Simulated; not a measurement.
Computed with DFT PBE+D3(BJ), scalar-relativistic, plane waves, PAW. All cells share a 420 eV cutoff and Γ-centred k meshes spaced at most about 0.3 Å⁻¹ (2π included). No spin polarisation.

Each guess is relaxed in cell and atoms at zero pressure, on a coarse mesh first where it starts far from rest and then on a converged one. The steps can't lower the symmetry of the start, but it can rise. Energies are static (0 K, no zero-point motion).

Two unrelaxed guesses for SiO2:

A.

```xyz
3
Lattice="1.2698 0.7331 4.8863 -1.2698 0.7331 4.8863 0.0000 -1.4662 4.8863" Properties=species:S:1:pos:R:3 pbc="T T T"
Si    0.0000    0.0000   10.9957
O     0.0000    0.0000    0.0000
O     0.0000    0.0000    2.4464
```

B.

```xyz
3
Lattice="1.3825 0.7982 4.5107 -1.3825 0.7982 4.5107 0.0000 -1.5964 4.5107" Properties=species:S:1:pos:R:3 pbc="T T T"
Si    0.0000    0.0000    1.6975
O     0.0000    0.0000    0.0000
O     0.0000    0.0000    6.7854
```

Task: Which guess leads to the lower structure, and by how much?

Result: A ends lower, by 124 meV/atom. A: R3m at 9.1 Å³/atom → R3m (3R molybdenite type) at 9.7 Å³/atom; B: R3m at 10.0 Å³/atom → R3m at 10.4 Å³/atom. Counting O atoms around Si (those within 1.25 times the shortest such distance or 1.15 times the sum of covalent radii; a plus sign parts nearer from farther groups), the end of A has Si 6 and the end of B has Si 1+3. End of A. Conventional cell: a = 2.613 Å, c = 14.840 Å. Around Si lie 6 O at 1.86 Å; O on its first site is surrounded by 3 Si at 1.86 Å and 1 O at 2.17 Å; O on its second site is surrounded by 3 Si at 1.86 Å and 1 O at 2.17 Å. End of B. Conventional cell: a = 2.927 Å, c = 12.595 Å. Around Si lie 1 O at 1.52 Å and 3 O at 1.81 Å; O on its first site is surrounded by 1 Si at 1.52 Å; O on its second site has 3 Si at 1.81 Å.

Shaken at random and relaxed again, the end of A falls into a cell with space group P-4m2 (No. 115), 0.80 eV/atom lower, so it is a saddle point or a shallow minimum. Shaken at random and relaxed again, the end of B came back. Neither end is the lowest form computed: that has space group P3_221 (No. 154), is reached from a cell as deposited in COD and lies 1.03 eV/atom below the better end. Some structure types and database cells were kept out of the candidates from the start, so a known form may be missing.
